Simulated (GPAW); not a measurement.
TlI:

```xyz
2
Lattice="4.1980 0.0000 0.0000 0.0000 4.1980 0.0000 0.0000 0.0000 4.1980" Properties=species:S:1:pos:R:3 pbc="T T T"
Tl    0.0000    0.0000    0.0000
I     2.0990    2.0990    2.0990
```

| Quantity | Value |
| --- | --- |
| Program | GPAW 26.7.0 |
| Task | relaxation of cell and atoms |
| Functional | PBEsol |
| Dispersion | D3 |
| Potentials or basis | PAW data sets generated in the run's folder for this functional |
| Cutoff | 600 eV |
| Basis | pw |
| k mesh | 6 × 6 × 6 |
| Occupations | fermi-dirac, width 0.05 eV |
| Spin | no spin polarisation |

At the start: pressure -1.0 GPa; volume 36.99 Å³/atom.

Q: How do energy, volume and symmetry change on relaxing?

A: Over 4 steps the energy falls by 6.1 meV/atom and the volume is 35.15 Å³/atom (-5.0 %); space group Pm-3m (No. 221, to 0.05 Å).

The path:
| step | energy change (eV) | largest force (eV/Å) | pressure (GPa) | volume (Å³) |
| --- | --- | --- | --- | --- |
| 1 | 0.0000 | 0.0000 | -0.98 | 73.98 |
| 2 | -0.0021 | 0.0000 | -0.90 | 73.62 |
| 3 | -0.0118 | 0.0000 | 0.19 | 69.67 |
| 4 | -0.0121 | 0.0000 | -0.02 | 70.30 |

Final structure:
```
Tl I
1.0
     4.12708    0.00000    0.00000
     0.00000    4.12708    0.00000
     0.00000    0.00000    4.12708
Tl I
1 1
Direct
  0.00000 0.00000 0.00000
  0.50000 0.50000 0.50000
```

Caveat: the real-space grid changes only in steps as the cell moves.

Cost: the PBEsol+D3 cell relaxation behind this (2 atoms in its input) took 59 s (wall time) on one thread of Arm Neoverse V1. The host was shared, so the time is rough.
